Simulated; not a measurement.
## Sb: pressure as volume scale varies

All results are calculated. Periodic Kohn-Sham DFT of a crystal at fixed atoms, scaled to volume_scale times the given cell; pressure positive in compression, energy less spherical unpolarised free atoms, largest_vzz the field gradient of largest size among the nuclei.

The cell before it is scaled or strained (space group I4/mmm, No. 139):
```
cell vectors (Å)
  -1.5050     1.5050     2.4800
   1.5050    -1.5050     2.4800
   1.5050     1.5050    -2.4800
atoms (fractions of the cell vectors)
Sb  0.00000  0.00000  0.00000
```

Settings of every row: method frozen-core PAW; functional PBE; relativity scalar; k mesh 19x19x19; filling fermi-dirac; smearing width 0.05 eV; wave cutoff 420 eV; paw set soft_2.

Atom start moment: 0 on all atoms.

Limits: all rows lie far from zero pressure; field gradient without spin-orbit coupling on heavy atoms; no gap: field gradients move with the k mesh; no spin-orbit coupling on heavy atoms.

```
row  volume scale  V (Å³/atom)  pressure (GPa)  largest V_zz (1e21 V/m^2)
  1          0.94       21.121          28.863                      3.575
  2          0.96        21.57          25.328                      3.677
  3          0.98        22.02          22.139                      3.771
  4          0.99       22.244          20.658                      3.809
  5             1       22.469          19.247                      3.837
  6          1.01       22.694          17.905                       3.86
  7          1.02       22.918               ?                          ?
  8          1.04       23.368           14.27                      3.912
  9          1.06       23.817           12.14                      3.956
```

Question: what pressure should row 7 give?

Worked fit of pressure. Take u = (V_r/V)^(2/3) − 1 with V_r = 22.357 Å³ an atom, which is twice the finite (Eulerian) strain; such expansions in the strain, on which the Birch-Murnaghan equation of state is built, carry the rest volume and the bulk modulus. The shown rows have u = 0.03864, 0.02418, 0.01018, 0.00338, -0.00333, -0.00992, -0.02905, -0.0413. Least squares give pressure = 19.9403 + 210.503 × u + 525.1 × u² GPa; a straight line predicts inner rows, each left out in turn, worse (root mean square 0.27 against 0.0054 GPa). The rows lie off it by 0.005, -0.009, 0.001, 0.000, 0.002, 0.001, 0.002, -0.002 (root mean square 0.0039 GPa). The withheld row has u = -0.01639, so the fit gives 19.9403 + 210.503 × (-0.01639) + 525.1 × (-0.01639)² = 16.631 GPa.

The calculation gave 16.629 GPa. The fit lies 0.002 GPa (0.012 % of the column's range) above it; its largest miss of a shown row is 0.009 GPa.

The other values of row 7: largest V_zz 3.878 1e21 V/m^2.

Time and hardware: 9 timed runs behind this needed 4.5 to 13 s of wall time each (median 6.8 s), on one thread of Intel Xeon 6975P-C (Granite Rapids) or Intel Xeon Platinum 8488C (Sapphire Rapids). Launch command: `dft run input.yaml --threads 1 --pin off --max-ram 3072MiB --backend cpu --events-out ev --progress --plain --runs-dir out`. The hosts were shared, so the times are rough. The program was a development build.
